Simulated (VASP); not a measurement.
# AlP (F-43m) in VASP: further runs

One crystal, AlP, is run at these levels: PBE; tasks: G0W0 quasiparticle levels.

Everything below comes from runs of VASP 6.6.1. Logs are shortened: lines on timing, memory, paths and dates and some standing lists are left out, and cuts for length are marked.

**1. The structure**

Symmetry: F-43m, No. 216, cubic system. The conventional cell has a = 5.451 Å, b = 5.451 Å, c = 5.451 Å, α = 90.00°, β = 90.00°, γ = 90.00°. Around P (site symmetry -43m) lie 4 Al at 2.36 Å. Al (site symmetry -43m) is surrounded by 4 P at 2.36 Å.

**2. G0W0 quasiparticle levels, PBE**

POSCAR reads:

```
AlP
1.0
    0.0000000000      2.7255000000      2.7255000000
    2.7255000000      0.0000000000      2.7255000000
    2.7255000000      2.7255000000      0.0000000000
P Al
1 1
Direct
    0.7500000000      0.7500000000      0.7500000000
    0.0000000000      0.0000000000      0.0000000000
```

INCAR.step1 reads:

```
ALGO = Normal
EDIFF = 1E-8
ENCUT = 450
GGA = PE
ISMEAR = 0
LASPH = True
LCHARG = False
LREAL = False
LWAVE = True
NELM = 100
PREC = Accurate
SIGMA = 0.01
```

INCAR.step2 reads:

```
ALGO = Exact
EDIFF = 1E-8
ENCUT = 450
GGA = PE
ISMEAR = 0
ISTART = 1
LASPH = True
LCHARG = False
LOPTICS = True
LREAL = False
LWAVE = True
NBANDS = 16
NELM = 1
PREC = Accurate
SIGMA = 0.01
```

INCAR.step3 reads:

```
ALGO = EVGW0
EDIFF = 1E-8
ENCUT = 450
ENCUTGW = 150
GGA = PE
ISMEAR = 0
ISTART = 1
LASPH = True
LCHARG = False
LREAL = False
LWAVE = False
NBANDS = 16
NBANDSGW = 12
NELMGW = 1
NOMEGA = 48
PREC = Accurate
PRECFOCK = Fast
SIGMA = 0.01
```

KPOINTS reads:

```
k-points
0
Gamma
  3 3 3
```

Potentials or basis: VASP PAW PBE potentials, release 64 (P_GW, Al_GW).

The run is started by

```bash
$ cat potpaw_PBE.64/P_GW/POTCAR potpaw_PBE.64/Al_GW/POTCAR > POTCAR
$ cp INCAR.step1 INCAR
$ mpirun -np 1 vasp_std > vasp.out
$ cp INCAR.step2 INCAR
$ mpirun -np 1 vasp_std > vasp.out
$ cp INCAR.step3 INCAR
$ mpirun -np 1 vasp_std > vasp.out
```

OUTCAR:

```text
EDIFF = 1E-8
   ENCUT = 450
   ENCUTGW = 150
   GGA = PE
   ISMEAR = 0
   ISTART = 1
   LASPH = True
   LREAL = False
   NELMGW = 1
   PREC = Accurate
   PRECFOCK = Fast

 Found      4 irreducible k-points:

 Following reciprocal coordinates:
            Coordinates               Weight
  0.000000  0.000000  0.000000      1.000000
  0.333333  0.000000  0.000000      8.000000
  0.333333  0.333333  0.000000      6.000000
 -0.333333  0.333333  0.000000     12.000000
   k-points           NKPTS =      4   k-points in BZ     NKDIM =     27   number of bands    NBANDS=     16
   number of dos      NEDOS =    301   number of ions     NIONS =      2
   total plane-waves  NPLWV =  21952
   dimension x,y,z NGX =    28 NGY =   28 NGZ =   28
   dimension x,y,z NGXF=    56 NGYF=   56 NGZF=   56
   ions per type =               1   1
   NGX,Y,Z   is equivalent  to a cutoff of  12.08, 12.08, 12.08 a.u.
   NGXF,Y,Z  is equivalent  to a cutoff of  24.15, 24.15, 24.15 a.u.
 SYSTEM =  unknown system
   PREC   = accura    normal or accurate (medium, high low for compatibility)
   ISTART =      1    job   : 0-new  1-cont  2-samecut
   ICHARG =      0    charge: 1-file 2-atom 10-const
   ISPIN  =      1    spin polarized calculation?
   LNONCOLLINEAR =      F non collinear calculations
   LSORBIT =      F    spin-orbit coupling
   LASPH  =      T    aspherical Exc in radial PAW
   ENCUT  =  450.0 eV  33.07 Ry    5.75 a.u.   6.67  6.67  6.67*2*pi/ulx,y,z
   NELM   =     60;   NELMIN=  2; NELMDL=  0     # of ELM steps
   EDIFF  = 0.1E-07   stopping-criterion for ELM
   LREAL  =      F    real-space projection
   EDIFFG = 0.1E-06   stopping-criterion for IOM
   NSW    =      0    number of steps for IOM
   IBRION =     -1    ionic relax: 0-MD 1-quasi-New 2-CG
   NFREE  =      0    steps in history (QN), initial steepest desc. (CG)
   ISIF   =      0    stress and relaxation
   ISYM   =      3    0-nonsym 1-usesym 2-fastsym
   POTIM  = 0.5000    time-step for ionic-motion
   TEBEG  =    0.0;   TEEND  =   0.0 temperature during run
   PSTRESS=    0.0 pullay stress
   NELECT =       8.0000    total number of electrons
   NUPDOWN=      -1.0000    fix difference up-down
   EMIN   =  10.00;   EMAX   =-10.00  energy-range for DOS
   EFERMI =   0.00;   METHOD = LEGACY
   ISMEAR =     0;   SIGMA  =   0.01  broadening in eV -4-tet -1-fermi 0-gaus
   EFERMI_NEDOS =   21; number of points for ismear=-14 and -15
   IALGO  =     38    algorithm
   IMIX   =      4    mixing-type and parameters
     AMIX     =   0.40;   BMIX     =  1.00
     AMIX_MAG =   1.60;   BMIX_MAG =  1.00
  volume/ion in A,a.u.               =      20.25       136.63
  Fermi-wavevector in a.u.,A,eV,Ry     =   0.953488  1.801831 12.369596  0.909140
  Thomas-Fermi vector in A             =   2.082148
   LORBIT       =      0    0 simple, 1 ext, 2 COOP (PROOUT), +10 PAW based schemes
   GGA     = PE    functional components
   LHFCALC =     T    Hartree Fock is set to
   PRECFOCK=fast      Normal, Fast or Accurate (Low or Medium for compatibility)
   ENCUT4O =  -1.0   cutoff for four orbital integrals eV
   NKREDX  =     1    reduce k-point grid by
   NKREDY  =     1    reduce k-point grid by
   NKREDZ  =     1    reduce k-point grid by
   AEXX    =    1.0000 exact exchange contribution
   HFSCREEN=    0.0000 screening length (either q_TF or 0.3 A-1)
   HFSCREENC=   0.0000 screening length for correlation (either q_TF or 0.3 A-1)
   ENCUTFOCK=  -1.0 apply spherical cutoff to Coloumb kernel
   IVDW    =     0    specifies the selected vdW correction
   LEPSILON=     F    determine dielectric tensor
   LRPA    =     F    only Hartree local field effects (RPA)
   LRPAFORCE           =     F    calculate RPA forces
   ENCUTGW             = 150.0    cutoff for response function in eV
   ENCUTGWSOFT         = 120.0    soft cutoff for Coulomb kernel in GW response function in eV
   ENCUTLF             =  -1.0    cutoff for local field effects
   NELMGW              =     1    number of iterations in solving QP/BSE equation
   NELMHF              =     1    number of iterations in the inner HF iteration
   NKREDLFX            =     1    NKREDLFY  =   1   NKREDLFZ  =   1
 non-spin polarized calculation
 Gauss-broadening in eV      SIGMA  =   0.01
  energy-cutoff  :      450.00
  volume of cell :       40.49
 maximum number of plane-waves:       893
 NGX is ok and might be reduce to    28
  NGX = 16; NGY = 16; NGZ = 16
   NGX = 13   NGY = 13   NGZ = 13
 maximum number of plane-waves:       172

 QP shifts <psi_nk| G(iteration)W_0 |psi_nk>: iteration 1
 for sc-GW calculations column KS-energies equals QP-energies in previous step
 and V_xc(KS)=  KS-energies - (<T + V_ion + V_H > + <T+V_H+V_ion>^1  + <V_x>^1)

 k-point   1 :       0.0000    0.0000    0.0000
  band No.  KS-energies  QP-energies   sigma(KS)   V_xc(KS)     V^pw_x(r,r')   Z            occupation Imag(sigma)

      1      -7.5325      -7.5690     -11.1144     -11.0661     -18.3884       0.7552       2.0000       1.5437
      2       4.0186       4.1812     -11.7753     -11.9873     -14.4720       0.7671       2.0000       0.0852
      3       4.0186       4.1812     -11.7753     -11.9873     -14.4720       0.7671       2.0000       0.0852
      4       4.0186       4.1812     -11.7753     -11.9873     -14.4720       0.7671       2.0000       0.0852
      5       7.3455       8.3574      -8.8193     -10.1275      -5.2000       0.7736       0.0000      -0.0895
      6       8.5126       9.6481      -8.1790      -9.6479      -4.7204       0.7730       0.0000      -0.1030
      7       8.5126       9.6481      -8.1790      -9.6479      -4.7204       0.7730       0.0000      -0.1030
      8       8.5126       9.6481      -8.1790      -9.6479      -4.7204       0.7730       0.0000      -0.1030
      9      12.7747      14.2821      -7.9681      -9.9378      -4.1382       0.7653       0.0000      -0.1848
     10      12.7747      14.2821      -7.9681      -9.9378      -4.1382       0.7653       0.0000      -0.1848
     11      14.2953      15.1787      -6.6299      -7.7231      -2.1975       0.8082       0.0000      -0.4267
     12      16.2347      17.2451      -6.6833      -7.9861      -2.0547       0.7755       0.0000      -0.6249

 k-point   2 :       0.3333    0.0000    0.0000
  band No.  KS-energies  QP-energies   sigma(KS)   V_xc(KS)     V^pw_x(r,r')   Z            occupation Imag(sigma)

      1      -6.4231      -6.3743     -11.3722     -11.4445     -18.3317       0.6760       2.0000       1.1729
      2      -0.3697      -0.5414     -10.6993     -10.4656     -14.3445       0.7343       2.0000       0.2129
      3       3.3930       3.4915     -11.5797     -11.7084     -14.3647       0.7655       2.0000       0.0902
      4       3.3930       3.4915     -11.5797     -11.7084     -14.3647       0.7655       2.0000       0.0902
      5       7.0417       8.0480      -8.3586      -9.6493      -4.9779       0.7797       0.0000      -0.0835
      6       8.9975      10.1245      -7.9926      -9.4455      -4.4446       0.7757       0.0000      -0.1138
      7       8.9975      10.1245      -7.9926      -9.4455      -4.4446       0.7757       0.0000      -0.1138
      8      11.9581      12.9316      -8.2166      -9.5116      -3.9971       0.7518       0.0000      -0.2432
      9      13.0822      14.4264      -7.9725      -9.7322      -3.9048       0.7639       0.0000      -0.2690
     10      13.0822      14.4264      -7.9725      -9.7322      -3.9048       0.7639       0.0000      -0.2690
     11      14.3335      15.3377      -7.0391      -8.3012      -2.6728       0.7957       0.0000      -0.4083
     12      19.3092      20.8484      -7.1220      -9.1573      -2.4778       0.7563       0.0000      -0.7733

 k-point   3 :       0.3333    0.3333    0.0000
  band No.  KS-energies  QP-energies   sigma(KS)   V_xc(KS)     V^pw_x(r,r')   Z            occupation Imag(sigma)

      1      -6.0259      -5.9813     -11.5105     -11.5766     -18.3027       0.6751       2.0000       1.0584
      2      -0.0355      -0.1324     -11.0378     -10.9059     -14.6450       0.7351       2.0000       0.2030
      3       2.2577       2.2269     -11.1775     -11.1367     -14.1656       0.7552       2.0000       0.1086
      4       2.2577       2.2269     -11.1775     -11.1367     -14.1656       0.7552       2.0000       0.1086
      5       6.1650       6.9304      -7.6318      -8.6047      -4.3766       0.7868       0.0000      -0.0766
      6       7.1497       8.0566      -7.8006      -8.9580      -4.4708       0.7836       0.0000      -0.0830
      7      12.4416      13.8077      -8.6019     -10.4213      -4.4706       0.7508       0.0000      -0.2524
      8      12.4416      13.8077      -8.6019     -10.4213      -4.4706       0.7508       0.0000      -0.2524
      9      13.6936      15.0928      -8.8130     -10.6444      -4.5671       0.7640       0.0000      -0.3116
     10      14.8508      16.4363      -8.0199     -10.1043      -3.8651       0.7607       0.0000      -0.3607
     11      18.3876      19.9683      -7.8654      -9.9633      -2.9702       0.7534       0.0000      -0.7999
     12      18.3876      19.9683      -7.8654      -9.9633      -2.9702       0.7534       0.0000      -0.7999

 k-point   4 :      -0.3333    0.3333    0.0000
  band No.  KS-energies  QP-energies   sigma(KS)   V_xc(KS)     V^pw_x(r,r')   Z            occupation Imag(sigma)

      1      -5.3117      -5.2376     -11.9468     -12.0561     -18.5217       0.6781       2.0000       0.9334
      2      -0.9402      -1.1267     -10.6727     -10.4171     -14.5550       0.7297       2.0000       0.2376
      3       0.4339       0.2511     -10.4034     -10.1583     -13.5865       0.7461       2.0000       0.1629
      4       2.5228       2.5296     -11.2676     -11.2765     -14.1946       0.7581       2.0000       0.1025
      5       6.7839       7.6198      -7.7188      -8.7830      -4.3897       0.7854       0.0000      -0.0813
      6      10.4000      11.5487      -8.5564     -10.0455      -4.9274       0.7714       0.0000      -0.1498
      7      11.5511      12.7887      -8.2088      -9.8324      -4.1493       0.7623       0.0000      -0.2198
      8      11.8214      13.1943      -8.8590     -10.6622      -5.0235       0.7614       0.0000      -0.1956
      9      12.9114      14.3136      -7.9793      -9.8046      -4.0419       0.7682       0.0000      -0.2532
     10      12.9183      14.0094      -7.8735      -9.3301      -3.2712       0.7490       0.0000      -0.3309
     11      19.2473      20.6879      -6.8792      -8.7317      -2.4092       0.7777       0.0000      -0.7550
     12      19.7016      21.1236      -6.9136      -8.7127      -2.3057       0.7904       0.0000      -0.8657
```

Run time: 22 s. Hardware: 1 thread of Intel Xeon Platinum 8488C (Sapphire Rapids), shared host; peak memory 0.24 GiB.

The run converged, but some of its settings lie outside the range that counts as converged, so its numbers aren't taken as properties of the crystal.

What came out:

| Quantity | Value |
| --- | --- |
| Band gap on the k mesh, mean-field level | 2.15 eV, indirect (least direct gap 3.33 eV) |
| Quasiparticle gap | 2.75 eV |
| Least direct quasiparticle gap | 4.18 eV |

Caveat: the k mesh is coarse (spacing up to 0.67 Å⁻¹), so the values aren't converged; bands, screening cutoff and mesh are small and nothing is extrapolated, so the quasiparticle values aren't converged; an odd mesh through Γ misses points on the zone boundary, where band edges often lie.

**3. G0W0 quasiparticle levels, PBE**

POSCAR is that of step 2.

INCAR.step1 is that of step 2.

INCAR.step2 is that of step 2.

INCAR.step3: that of step 2 with these lines changed.

```diff
@@ -3,3 +3,3 @@
 ENCUT = 450
-ENCUTGW = 150
+ENCUTGW = 260
 GGA = PE
```

KPOINTS is that of step 2.

Potentials or basis: VASP PAW PBE potentials, release 64 (P_GW, Al_GW).

The run is started by

```bash
$ cat potpaw_PBE.64/P_GW/POTCAR potpaw_PBE.64/Al_GW/POTCAR > POTCAR
$ cp INCAR.step1 INCAR
$ mpirun -np 1 vasp_std > vasp.out
$ cp INCAR.step2 INCAR
$ mpirun -np 1 vasp_std > vasp.out
$ cp INCAR.step3 INCAR
$ mpirun -np 1 vasp_std > vasp.out
```

OUTCAR:

```text
EDIFF = 1E-8
   ENCUT = 450
   ENCUTGW = 260
   GGA = PE
   ISMEAR = 0
   ISTART = 1
   LASPH = True
   LREAL = False
   NELMGW = 1
   PREC = Accurate
   PRECFOCK = Fast

 Found      4 irreducible k-points:

 Following reciprocal coordinates:
            Coordinates               Weight
[... 85 lines left out ...]
      1      -7.5325      -7.5688     -11.1142     -11.0661     -18.3884       0.7551       2.0000       1.5438
      2       4.0186       4.1792     -11.7780     -11.9873     -14.4720       0.7669       2.0000       0.0852
      3       4.0186       4.1792     -11.7780     -11.9873     -14.4720       0.7669       2.0000       0.0852
      4       4.0186       4.1792     -11.7780     -11.9873     -14.4720       0.7669       2.0000       0.0852
      5       7.3455       8.3567      -8.8201     -10.1275      -5.2000       0.7735       0.0000      -0.0895
      6       8.5126       9.6472      -8.1799      -9.6479      -4.7204       0.7729       0.0000      -0.1031
      7       8.5126       9.6472      -8.1799      -9.6479      -4.7204       0.7729       0.0000      -0.1031
      8       8.5126       9.6472      -8.1799      -9.6479      -4.7204       0.7729       0.0000      -0.1031
      9      12.7747      14.2821      -7.9678      -9.9378      -4.1382       0.7652       0.0000      -0.1848
     10      12.7747      14.2821      -7.9678      -9.9378      -4.1382       0.7652       0.0000      -0.1848
     11      14.2953      15.1784      -6.6303      -7.7231      -2.1975       0.8082       0.0000      -0.4267
     12      16.2347      17.2444      -6.6841      -7.9861      -2.0547       0.7755       0.0000      -0.6250
[... 36 lines left out ...]
      1      -5.3117      -5.2378     -11.9470     -12.0561     -18.5217       0.6781       2.0000       0.9336
      2      -0.9402      -1.1273     -10.6735     -10.4171     -14.5550       0.7296       2.0000       0.2376
      3       0.4339       0.2502     -10.4047     -10.1583     -13.5865       0.7460       2.0000       0.1629
      4       2.5228       2.5280     -11.2697     -11.2765     -14.1946       0.7580       2.0000       0.1024
      5       6.7839       7.6197      -7.7187      -8.7830      -4.3897       0.7853       0.0000      -0.0813
      6      10.4000      11.5478      -8.5574     -10.0455      -4.9274       0.7713       0.0000      -0.1499
      7      11.5511      12.7875      -8.2101      -9.8324      -4.1493       0.7622       0.0000      -0.2200
      8      11.8214      13.1928      -8.8608     -10.6622      -5.0235       0.7613       0.0000      -0.1958
      9      12.9114      14.3133      -7.9796      -9.8046      -4.0419       0.7681       0.0000      -0.2533
     10      12.9183      14.0078      -7.8754      -9.3301      -3.2712       0.7490       0.0000      -0.3310
     11      19.2473      20.6870      -6.8803      -8.7317      -2.4092       0.7777       0.0000      -0.7554
     12      19.7016      21.1221      -6.9153      -8.7127      -2.3057       0.7903       0.0000      -0.8659
```

OUTCAR.step1:

```text
EDIFF = 1E-8
   ENCUT = 450
   GGA = PE
   ISMEAR = 0
   LASPH = True
[... 151 lines left out ...]
 -----------------------------------------------------------------------------------
      4.08825      4.08825      4.08825         0.000000      0.000000     -0.000000
      0.00000      0.00000      0.00000        -0.000000     -0.000000      0.000000
 -----------------------------------------------------------------------------------
    total drift:                                0.000000      0.000000      0.000000

  FREE ENERGIE OF THE ION-ELECTRON SYSTEM (eV)
  ---------------------------------------------------
  free  energy   TOTEN  =        -9.9912697340 eV

  energy  without entropy=       -9.9912697340  energy(sigma->0) =       -9.99126973
```

OUTCAR.step2:

```text
EDIFF = 1E-8
   ENCUT = 450
   GGA = PE
   ISMEAR = 0
[... 517 lines left out ...]
  --------------------------------------------------------------------------------------------------------------
     0.00000    16.33573    16.33573    16.33573     0.00000    -0.00000    -0.00000
     0.42453    16.50003    16.50003    16.50003     0.00000    -0.00000    -0.00000
     0.84905    17.02240    17.02240    17.02240     0.00000    -0.00000    -0.00000
     1.27358    17.98509    17.98509    17.98509     0.00000    -0.00000    -0.00000
     1.69810    19.57171    19.57171    19.57171     0.00000    -0.00000    -0.00000
     2.12263    22.18114    22.18114    22.18114     0.00000    -0.00000    -0.00000
[... 92 lines left out ...]
    41.60351     0.80802     0.80802     0.80802    -0.00000     0.00000     0.00000
    42.02804     0.81200     0.81200     0.81200    -0.00000     0.00000     0.00000
```

It took 28 s on 1 thread of Intel Xeon Platinum 8488C (Sapphire Rapids), shared host; peak memory 0.37 GiB.

These settings aren't checked as converged: the numbers below hold their error.

Results:

- Band gap on the k mesh, mean-field level: 2.15 eV, indirect (least direct gap 3.33 eV)
- Quasiparticle gap: 2.75 eV
- Least direct quasiparticle gap: 4.18 eV

Caveat: the k mesh is coarse (spacing up to 0.67 Å⁻¹), so the values aren't converged; bands, screening cutoff and mesh are small and nothing is extrapolated, so the quasiparticle values aren't converged; an odd mesh through Γ misses points on the zone boundary, where band edges often lie.

[end of part 1 of 2]
